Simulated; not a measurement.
**LDA, PBE, PBEsol and r²SCAN on LiBr**

```
Li Br
1.0
     0.00000    2.74450    2.74450
     2.74450    0.00000    2.74450
     2.74450    2.74450    0.00000
Li Br
1 1
Direct
  0.00000 0.00000 0.00000
  0.50000 0.50000 0.50000
```

Atoms are numbered in the order listed.

The cell is COD entry 1011363, as deposited and not checked against the literature; nothing was relaxed. It is an old determination, and later ones may differ.

One fixed cell is solved with several functionals by all-electron LAPW, scalar-relativistically. A positive pressure means that the functional wants a larger cell.

Sampling and basis: a Γ-centred 8×8×8 k mesh, Fermi–Dirac smearing of 0.03 eV, basis error target 0.5 meV/atom, no spin polarisation.

Task: Order the settings by the pressure that they give at this fixed cell, lowest first.
A. PBE
B. PBEsol
C. LDA
D. r²SCAN

Result: C (-2.65 GPa), B (-1.14 GPa), D (-0.15 GPa), A (0.32 GPa).

```csv
setting,P (GPa),gap over the k mesh and a high-symmetry path (eV),"lowest level at Γ above −25 eV, from the valence-band top or, without a gap, the Fermi level (eV)"
PBE,0.32,4.96,-13.46
LDA,-2.65,4.67,-13.53
PBEsol,-1.14,4.79,-13.49
r²SCAN,-0.15,5.85,-13.93
```

Cost: 4 timed runs behind this (inputs of 2 atoms) took 3.4 to 5.7 s of wall time each, on one thread (processor not recorded). The program was a development build.
